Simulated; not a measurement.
# EuRhGe₃

The computed numbers are results of PBE+U (U_eff = 5 eV on Eu 4f), scalar-relativistic (collinear spin) in a plane-wave PAW code at 420 eV, Γ-centred 8×8×8 mesh, 0.05 eV Gaussian smearing; PAW files: the program's generated set soft_2.

```
Eu Ge Rh
1.0
    -2.23162    2.23162    5.09801
     2.23162   -2.23162    5.09801
     2.23162    2.23162   -5.09801
Eu Ge Rh
1 3 1
Direct
  0.99982 0.99982 0.00000
  0.24519 0.74519 0.50000
  0.74519 0.24519 0.50000
  0.58651 0.58651 0.00000
  0.34910 0.34910 0.00000
```

The chain of runs began from a structure of the Materials Project database, expanded in volume; all values here are this work's own. Such entries can be computed or ordered models and not known phases.

Magnetic state: ferromagnetic, site spin moments Eu 6.89 μB.

The pressure at this geometry is -0.2 GPa.

Task: Which orbitals carry the states at the Fermi level, and how many states are there?

Result: Within 0.1 eV of it: Ge 4p 47 %, Rh 4d 23 %, Eu 5d 15 % (shares among the projected shells). The density of states at the Fermi level is about 1.7 states/eV per cell, averaged over 0.3 eV.

Density of states (tetrahedra, averaged over 0.5 eV; states/eV per cell of 5 atoms; energy in eV from the Fermi level; projections on Löwdin-orthogonalised atomic orbitals, summed over sites):

| E | total | Ge 4p | Eu 4f up | Rh 4d down | Rh 4d up | Ge 4s | Eu 5d up | Eu 5d down |
| --- | --- | --- | --- | --- | --- | --- | --- | --- |
| -7.60 | 1.5 | 0.2 | 0.0 | 0.1 | 0.1 | 0.9 | 0.1 | 0.1 |
| -7.10 | 2.4 | 0.3 | 0.0 | 0.1 | 0.1 | 1.5 | 0.1 | 0.1 |
| -6.60 | 0.8 | 0.1 | 0.0 | 0.0 | 0.0 | 0.5 | 0.0 | 0.0 |
| -6.10 | 0.0 | 0.0 | 0.0 | 0.0 | 0.0 | 0.0 | 0.0 | 0.0 |
| -5.60 | 0.0 | 0.0 | 0.0 | 0.0 | 0.0 | 0.0 | 0.0 | 0.0 |
| -5.10 | 0.1 | 0.0 | 0.0 | 0.0 | 0.0 | 0.0 | 0.0 | 0.0 |
| -4.60 | 1.3 | 0.8 | 0.0 | 0.1 | 0.2 | 0.0 | 0.0 | 0.0 |
| -4.10 | 3.5 | 1.8 | 0.0 | 0.6 | 0.6 | 0.1 | 0.1 | 0.1 |
| -3.60 | 5.0 | 2.0 | 0.0 | 1.2 | 1.2 | 0.1 | 0.1 | 0.1 |
| -3.10 | 4.4 | 1.5 | 0.0 | 1.2 | 1.1 | 0.1 | 0.1 | 0.1 |
| -2.60 | 4.1 | 1.0 | 0.1 | 1.4 | 1.3 | 0.1 | 0.1 | 0.1 |
| -2.10 | 5.1 | 1.2 | 0.3 | 1.5 | 1.4 | 0.2 | 0.2 | 0.1 |
| -1.60 | 12.9 | 1.4 | 9.2 | 0.8 | 0.8 | 0.1 | 0.2 | 0.1 |
| -1.10 | 6.8 | 1.2 | 3.9 | 0.5 | 0.6 | 0.2 | 0.2 | 0.2 |
| -0.60 | 3.4 | 1.4 | 0.3 | 0.4 | 0.5 | 0.2 | 0.3 | 0.2 |
| -0.10 | 1.9 | 0.9 | 0.1 | 0.2 | 0.2 | 0.2 | 0.2 | 0.1 |
| 0.40 | 1.6 | 0.8 | 0.0 | 0.2 | 0.2 | 0.1 | 0.1 | 0.1 |
| 0.90 | 1.8 | 0.9 | 0.0 | 0.2 | 0.2 | 0.2 | 0.1 | 0.1 |
| 1.40 | 1.1 | 0.5 | 0.0 | 0.1 | 0.1 | 0.1 | 0.1 | 0.1 |
| 1.90 | 2.8 | 1.1 | 0.0 | 0.1 | 0.2 | 0.4 | 0.5 | 0.2 |
| 2.40 | 2.7 | 1.0 | 0.0 | 0.2 | 0.1 | 0.4 | 0.4 | 0.3 |
| 2.90 | 3.5 | 1.3 | 0.0 | 0.1 | 0.2 | 0.4 | 0.7 | 0.5 |
| 3.40 | 3.8 | 1.7 | 0.0 | 0.2 | 0.1 | 0.3 | 0.6 | 0.6 |
| 3.90 | 3.4 | 1.4 | 0.0 | 0.1 | 0.1 | 0.2 | 0.8 | 0.5 |
| 4.40 | 3.3 | 1.0 | 0.0 | 0.1 | 0.1 | 0.2 | 1.0 | 0.5 |
| 4.90 | 3.5 | 0.9 | 0.0 | 0.1 | 0.1 | 0.2 | 0.9 | 0.7 |

No spin–orbit coupling, a notable omission for heavy elements. Site moments are of spin, integrated over atomic spheres. No antiparallel order was tried.

Cost: of two timed runs behind this (inputs of 5 atoms), the shorter took 21 s of wall time and the longer 2 min, on 4 threads of Arm Neoverse V2. For example: PBE+U single point, 21 s. Launch command: `dft run input.yaml --threads 4 --pin off --max-ram 7168MiB --backend cpu --events-out ev --progress --plain --runs-dir out`. The hosts were shared, and the program was a development build.
